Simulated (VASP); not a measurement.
# HfB (Fm-3m) in VASP: notebook

Runs on HfB. Level: PBE. Tasks: single point.

Program: VASP 6.6.1. These are calculated values, not measurements. Logs are shortened: lines on timing, memory, paths and dates and some standing lists are left out, and cuts for length are marked.

## 1. Starting point

It takes space group Fm-3m (No. 225, cubic). The conventional cell has a = 4.620 Å, b = 4.620 Å, c = 4.620 Å, α = 90.00°, β = 90.00°, γ = 90.00°. Hf (site symmetry m-3m) has 6 B at 2.31 Å as nearest neighbours. Around B (site symmetry m-3m) lie 6 Hf at 2.31 Å.

## 2. Single point, PBE

Input file INCAR:

```
SYSTEM = HfB
  PREC = Accurate
  ENCUT = 650
  EDIFF = 1E-7
  ISMEAR = 0
  SIGMA = 0.1
  LREAL = .FALSE.
  LASPH = .TRUE.
  NELM = 100
  ALGO = Normal
  ISIF = 2
  LWAVE = .FALSE.
  LCHARG = .FALSE.
  GGA = PE
  ADDGRID = .FALSE.
```

Input file KPOINTS:

```
Automatic mesh
0
G
  15 15 15
  0 0 0
```

Input file POSCAR:

```
HfB
1.0
    0.0000000000      2.3100000000      2.3100000000
    2.3100000000      0.0000000000      2.3100000000
    2.3100000000      2.3100000000      0.0000000000
Hf B
1 1
Direct
    0.5151560000      0.4972490000      0.5170180000
   -0.0078840000     -0.0130770000      0.0248910000
```

Potentials or basis: VASP PAW PBE potentials, release 64 (Hf_pv, B_s).

Started as:

```sh
$ cat potpaw_PBE.64/Hf_pv/POTCAR potpaw_PBE.64/B_s/POTCAR > POTCAR
$ mpirun -np 1 vasp_std > vasp.out
```

OUTCAR:

```text
SYSTEM = HfB
   PREC = Accurate
   ENCUT = 650
   EDIFF = 1E-7
   ISMEAR = 0
   LREAL = .FALSE.
   LASPH = .TRUE.
   NELM = 100
   ISIF = 2
   GGA = PE

 Found   1688 irreducible k-points:

 Following reciprocal coordinates:
            Coordinates               Weight
  0.000000  0.000000  0.000000      1.000000
  0.066667  0.000000  0.000000      2.000000
  0.000000  0.066667  0.000000      2.000000
  0.000000  0.000000  0.066667      2.000000
  0.066667  0.066667  0.066667      2.000000
  0.133333  0.000000  0.000000      2.000000
   k-points           NKPTS =   1688   k-points in BZ     NKDIM =   1688   number of bands    NBANDS=     10
   number of dos      NEDOS =    301   number of ions     NIONS =      2
   total plane-waves  NPLWV =  21952
   dimension x,y,z NGX =    28 NGY =   28 NGZ =   28
   dimension x,y,z NGXF=    56 NGYF=   56 NGZF=   56
   ions per type =               1   1
   NGX,Y,Z   is equivalent  to a cutoff of  14.25, 14.25, 14.25 a.u.
   NGXF,Y,Z  is equivalent  to a cutoff of  28.50, 28.50, 28.50 a.u.
 SYSTEM =  HfB
   PREC   = accura    normal or accurate (medium, high low for compatibility)
   ISTART =      0    job   : 0-new  1-cont  2-samecut
   ICHARG =      2    charge: 1-file 2-atom 10-const
   ISPIN  =      1    spin polarized calculation?
   LNONCOLLINEAR =      F non collinear calculations
   LSORBIT =      F    spin-orbit coupling
   LASPH  =      T    aspherical Exc in radial PAW
   ENCUT  =  650.0 eV  47.77 Ry    6.91 a.u.   6.79  6.79  6.79*2*pi/ulx,y,z
   NELM   =    100;   NELMIN=  2; NELMDL= -5     # of ELM steps
   EDIFF  = 0.1E-06   stopping-criterion for ELM
   LREAL  =      F    real-space projection
   EDIFFG = 0.1E-05   stopping-criterion for IOM
   NSW    =      0    number of steps for IOM
   IBRION =     -1    ionic relax: 0-MD 1-quasi-New 2-CG
   NFREE  =      0    steps in history (QN), initial steepest desc. (CG)
   ISIF   =      2    stress and relaxation
   ISYM   =      2    0-nonsym 1-usesym 2-fastsym
   POTIM  = 0.5000    time-step for ionic-motion
   TEBEG  =    0.0;   TEEND  =   0.0 temperature during run
   PSTRESS=    0.0 pullay stress
   NELECT =      13.0000    total number of electrons
   NUPDOWN=      -1.0000    fix difference up-down
   EMIN   =  10.00;   EMAX   =-10.00  energy-range for DOS
   EFERMI =   0.00;   METHOD = LEGACY
   ISMEAR =     0;   SIGMA  =   0.10  broadening in eV -4-tet -1-fermi 0-gaus
   EFERMI_NEDOS =   21; number of points for ismear=-14 and -15
   IALGO  =     38    algorithm
   IMIX   =      4    mixing-type and parameters
     AMIX     =   0.40;   BMIX     =  1.00
     AMIX_MAG =   1.60;   BMIX_MAG =  1.00
  volume/ion in A,a.u.               =      12.33        83.18
  Fermi-wavevector in a.u.,A,eV,Ry     =   1.322617  2.499383 23.800871  1.749315
  Thomas-Fermi vector in A             =   2.452285
   LORBIT       =      0    0 simple, 1 ext, 2 COOP (PROOUT), +10 PAW based schemes
   GGA     = PE    functional components
   LHFCALC =     F    Hartree Fock is set to
   AEXX    =    0.0000 exact exchange contribution
   IVDW    =     0    specifies the selected vdW correction
   LEPSILON=     F    determine dielectric tensor
   LRPA    =     F    only Hartree local field effects (RPA)
 non-spin polarized calculation
 Gauss-broadening in eV      SIGMA  =   0.10
  energy-cutoff  :      650.00
  volume of cell :       24.65
 maximum number of plane-waves:       944
   NGX = 13   NGY = 13   NGZ = 13

 number of electron      13.0000000 magnetization

 Free energy of the ion-electron system (eV)
  ---------------------------------------------------
  ext. energy  EPLUGINS =         0.00000000
  ---------------------------------------------------
  free energy    TOTEN  =       -17.11350594 eV

  energy without entropy =      -17.10862652  energy(sigma->0) =      -17.11106623

 E-fermi :   5.7566     XC(G=0): -12.2651

 val. band max:        5.7560811386   @ k =   0.2667  -0.0667   0.0667
 cond. band min:       5.7566998038   @ k =  -0.1333   0.2000  -0.0667
 fundamental gap:      0.0006186652
 Fermi energy:         5.7565743321

 k-point     1 :       0.0000    0.0000    0.0000
  band No.  band energies     occupation
      1     -22.5790      2.00000
      2     -22.5728      2.00000
      3     -22.5714      2.00000
      4      -3.8391      2.00000
      5       7.7799      0.00000
      6       7.7929      0.00000
      7       7.9308      0.00000
      8       9.1570      0.00000
      9       9.6598      0.00000
     10       9.8575      0.00000

 k-point     2 :       0.0667    0.0000    0.0000
  band No.  band energies     occupation
      1     -22.6085      2.00000
      2     -22.5801      2.00000
      3     -22.5754      2.00000
      4      -3.7096      2.00000
      5       7.3274      0.00000
      6       7.7049      0.00000
      7       7.8405      0.00000
      8       8.6899      0.00000
      9       8.9260      0.00000
     10       9.9899      0.00000

 k-point     3 :       0.0000    0.0667    0.0000
  band No.  band energies     occupation
      1     -22.6091      2.00000
      2     -22.5795      2.00000
      3     -22.5755      2.00000
      4      -3.7095      2.00000
      5       7.3162      0.00000
      6       7.7119      0.00000
      7       7.8474      0.00000
      8       8.7573      0.00000
      9       8.9056      0.00000
     10       9.8951      0.00000

 k-point     4 :       0.0000    0.0000    0.0667
  band No.  band energies     occupation
      1     -22.6091      2.00000
      2     -22.5793      2.00000
      3     -22.5755      2.00000
      4      -3.7095      2.00000
      5       7.3153      0.00000
      6       7.7118      0.00000
      7       7.8482      0.00000
      8       8.7766      0.00000
      9       8.8907      0.00000
     10       9.8869      0.00000

 k-point     5 :       0.0667    0.0667    0.0667
  band No.  band energies     occupation
      1     -22.6083      2.00000
      2     -22.5802      2.00000
      3     -22.5755      2.00000
      4      -3.7097      2.00000
      5       7.3315      0.00000
      6       7.7011      0.00000
      7       7.8377      0.00000
      8       8.6892      0.00000
      9       8.9129      0.00000
     10      10.0214      0.00000

 k-point     6 :       0.1333    0.0000    0.0000
  band No.  band energies     occupation
      1     -22.7027      2.00000
      2     -22.5900      2.00000
      3     -22.5850      2.00000
      4      -3.3335      2.00000
      5       6.4295      0.00000
      6       7.0824      0.00000
      7       7.1518      0.00000
      8       8.7165      0.00000
      9       8.7994      0.00000
     10      10.3448      0.00000

 [... further k-points ...]

------------------------ aborting loop because EDIFF is reached ----------------------------------------

  FORCE on cell =-STRESS in cart. coord.  units (eV):
  Direction    XX          YY          ZZ          XY          YZ          ZX
  --------------------------------------------------------------------------------------
  -------------------------------------------------------------------------------------
  Total        4.6992715      4.7622615      5.0087806     -0.0042439     -0.0602100     -0.0096927
  in kB      305.4043253    309.4980296    325.5192345     -0.2758119     -3.9130287     -0.6299250
  external PRESSURE =     313.4738631 kB  Pullay stress =       0.0000000 kB

 VOLUME and BASIS-vectors are now :
 -----------------------------------------------------------------------------
  energy-cutoff  :      650.00
  volume of cell :       24.65
      direct lattice vectors                 reciprocal lattice vectors
     0.000000000  2.310000000  2.310000000    -0.216450216  0.216450216  0.216450216
     2.310000000  0.000000000  2.310000000     0.216450216 -0.216450216  0.216450216
     2.310000000  2.310000000  0.000000000     0.216450216  0.216450216 -0.216450216

 POSITION                                       TOTAL-FORCE (eV/Angst)
 -----------------------------------------------------------------------------------
      2.34296      2.38432      2.33866        -0.064739     -0.402761     -0.908257
      2.33729      2.34929      4.57158         0.064739      0.402761      0.908257
 -----------------------------------------------------------------------------------
    total drift:                                0.000009     -0.000003     -0.000014

  FREE ENERGIE OF THE ION-ELECTRON SYSTEM (eV)
  ---------------------------------------------------
  free  energy   TOTEN  =       -17.1135059360 eV

  energy  without entropy=      -17.1086265162  energy(sigma->0) =      -17.11106623
```

Run time: 3.9 min. Hardware: 1 thread of Intel Xeon 6975P-C (Granite Rapids), shared host; peak memory 0.78 GiB.

These settings aren't checked as converged: the numbers below hold their error.

Results:

- Free energy: -17.1135 eV
- Pressure: 31.3 GPa
- Largest force: 0.996 eV/Å
- Band gap on the k mesh: none (metal or under the smearing width)

## 3. Single point, PBE

Edit INCAR of step 2 so:

```diff
@@ -2,3 +2,3 @@
   PREC = Accurate
-  ENCUT = 650
+  ENCUT = 520
   EDIFF = 1E-7
```

Input file KPOINTS:

```
Automatic mesh
0
G
  18 18 18
  0 0 0
```

Input file POSCAR:

```
HfB
1.0
    0.0000000000      2.3100000000      2.3100000000
    2.3100000000      0.0000000000      2.3100000000
    2.3100000000      2.3100000000      0.0000000000
Hf B
1 1
Direct
    0.5000000000      0.5000000000      0.5000000000
    0.0000000000      0.0000000000      0.0000000000
```

Potentials or basis: VASP PAW PBE potentials, release 64 (Hf_pv, B_s).

Started as:

```sh
$ cat potpaw_PBE.64/Hf_pv/POTCAR potpaw_PBE.64/B_s/POTCAR > POTCAR
$ mpirun -np 1 vasp_std > vasp.out
```

Wall time 13 s (1 thread of Intel Xeon 6975P-C (Granite Rapids), shared host); peak memory 0.19 GiB.

The run converged, but some of its settings lie outside the range that counts as converged, so its numbers aren't taken as properties of the crystal.

What came out:

```yaml
Free_energy: -17.1534 eV
Pressure: 30.7 GPa
Band_gap_on_the_k_mesh: none (metal or under the smearing width)
```

Caveat: the pressure on the cell as given is tens of GPa.

## 4. The reference run

An earlier run on the cell as given: functional PBE; potentials or basis VASP PAW PBE potentials, release 64 (Hf_pv, B); cutoff 520 eV; k mesh 10 × 10 × 10; occupations fermi-dirac, width 0.05 eV; no spin polarisation.

- Pressure: 30.5 GPa
- Band gap on the k mesh: none (metal or under the smearing width)
